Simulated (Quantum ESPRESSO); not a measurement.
Crystal: NaBi.

```
CELL_PARAMETERS angstrom
3.40520 0.00000 0.00000
0.00000 3.40520 0.00000
0.00000 0.00000 4.86714
ATOMIC_POSITIONS crystal
Bi 0.00000 0.00000 0.00000
Na 0.50000 0.50000 0.50000
```

The cell is a database's computed one.

Base run:

```yaml
Program: Quantum ESPRESSO 7.5
Functional: PBE
Potentials_or_basis: PseudoDojo 0.4 FR PBE standard
Cutoff: 1197 eV
Density_cutoff: 4789 eV
k_mesh: 8 × 8 × 6
Occupations: fermi-dirac, width 0.05 eV
Spin: spin-orbit coupling, no magnetisation
```

Its results: band gap on the k mesh none (metal or under the smearing width); pressure 1.4 GPa.

Task: The run is repeated on the same cell with these changes: potentials or basis from PseudoDojo 0.4 FR PBE standard to PseudoDojo 0.4.1 SR PBE standard; spin from spin-orbit coupling, no magnetisation to no spin polarisation. What comes out?

Result: Band gap on the k mesh none (metal or under the smearing width); pressure 0.9 GPa.

Caveats: some levels on the path didn't converge (some runs); spin-orbit coupling is left out, which moves the levels of the heavy elements (some runs).

Wall times with 2 atoms in the input: PBE band structure, 2.1 min; PBE band structure with spin-orbit coupling, 11 min. They ran on one thread of Arm Neoverse V1. The times give a sense of scale, and aren't a controlled comparison. The hosts were shared with other jobs, which can slow a run.
